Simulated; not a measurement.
SrBrF (P4/nmm) from a database structure, relaxed with r2SCAN, was run in a plane-wave code under altered settings. All numbers are computed, without spin polarisation but where a row says otherwise.

```
CELL_PARAMETERS angstrom
4.21770 0.00000 0.00000
0.00000 4.21770 0.00000
0.00000 0.00000 7.40667
ATOMIC_POSITIONS crystal
Sr 0.00000 0.50000 0.81639
Sr 0.50000 0.00000 0.18361
Br 0.50000 0.00000 0.65002
Br 0.00000 0.50000 0.34998
F 0.50000 0.50000 0.00000
F 0.00000 0.00000 0.00000
```

The base run's other keys:
```yaml
kpoints:
  mp_grid: { grid: [4, 4, 2] }
hamiltonian:
  xc: hse06
scf:
  occupations: { method: fixed }
  n_extra_bands: 5
```

It takes 13 iterations with 2541 plane waves at 420 eV and 12 k points, and leaves a mean stress of +0.47 GPa. The gap over this mesh is 6.468 eV. It ran on 4 threads of Arm Neoverse N1 (shared host).

Outcomes, with energy and stress as changes against the base:
```csv
setting,outcome,ΔF (meV/atom),Δ mean stress (GPa),gap on the mesh (eV),iterations,wall time
"PBE hybrid, exx coeff 0.5, omega 0.1 1/Å",converged,–,-1.1,8.494,19,34 s
basis.ecutwfc: 250,"converged, warned",+955,-0.1,6.476,15,13 s
```
A dash marks a value that wasn't obtained or can't be compared. Stress is positive in compression. The base took 28 s. The base's mesh is coarse for a hybrid, so its own values aren't converged.

- PBE hybrid, exx coeff 0.5, omega 0.1 1/Å. That is 50 % exact exchange, screened with ω = 0.1 1/Å, against HSE06's 25 % screened at 0.208 1/Å. The mean stress moves by -1.1 GPa and the gap on the mesh by +2.025 eV (to 8.494). Totals of different functionals aren't comparable. The program warns that on this mesh the truncation of the exchange isn't bounded, so part of the change can be an error of the mesh.
- basis.ecutwfc: 250. 1195 plane waves in place of 2541. The free energy moves by +955 meV an atom, the mean stress by -0.1 GPa and the gap on the mesh by +0.008 eV (to 6.476). The basis is too small: these are errors of the cutoff. Warned: cutoff below recommended.

Spin-orbit coupling is left out.

The stress of a hybrid is loosely converged in these runs.

The meshes of the hybrids are coarse, so their gaps aren't converged to the digits shown.
